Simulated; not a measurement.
**AlCo: the effect of fixed moment**

The system is AlCo.

```
CELL_PARAMETERS angstrom
2.81940 0.00000 0.00000
0.00000 2.81940 0.00000
0.00000 0.00000 2.81940
ATOMIC_POSITIONS crystal
Co 0.50000 0.50000 0.50000
Al 0.00000 0.00000 0.00000
```

The cell is a database's computed one.

Alike in all runs:

| Item | Value |
| --- | --- |
| Program | unnamed code |
| Task | single point |
| Functional | PBE |
| Potentials or basis | built-in PAW |
| Cutoff | 420 eV (not typed: the program's choice for these potentials) |
| k mesh | 8 × 8 × 8 |
| Occupations | fermi-dirac, width 0.05 eV |

```csv
fixed moment,spin,starting moments,energy over the lowest run (meV/atom),pressure (GPa)
0,"collinear spin, program default start",-,0.0,6.7
0.5,"collinear spin, ferromagnetic start","[0.5, 0.0] μB",47.1,9.0
1,"collinear spin, ferromagnetic start","[1.0, 0.0] μB",148.7,13.5
1.5,"collinear spin, ferromagnetic start","[1.5, 0.0] μB",319.2,18.6
2,"collinear spin, ferromagnetic start","[2.0, 0.0] μB",?,?
2.5,"collinear spin, ferromagnetic start","[2.5, 0.0] μB",1074.4,35.3
3,"collinear spin, ferromagnetic start","[3.0, 0.0] μB",1609.3,45.8
4,"collinear spin, ferromagnetic start","[4.0, 0.0] μB",2935.8,68.7
```

Problem. What does the run with fixed moment 2 give?

Solution. Energy over the lowest run 626.6 meV/atom; pressure 25.4 GPa.

Worked out: A parabola through the other rows of the energy over the lowest run, of slope 731 meV/atom per unit of fixed moment there, gives 662.0 meV/atom, against the run's 626.6. A parabola through the other rows of the pressure, of slope 15.7 GPa per unit of fixed moment there, gives 26.5 GPa, against the run's 25.4.

Caveats: the total moment is fixed, so each spin has its own Fermi level; the thresholds are loose for stress; the pressure on the cell as given is tens of GPa (some runs).

Cost: 8 timed runs behind this (PBE single point; inputs of 2 atoms) needed 0.86 to 1.5 s of wall time each (median 1.2 s), on 2 threads of Arm Neoverse V1. Launch command: `dft run input.yaml --threads 2 --pin off --max-ram 5632MiB --backend cpu --events-out ev --progress --plain --runs-dir out`. The hosts were shared with other jobs. The program was a development build.
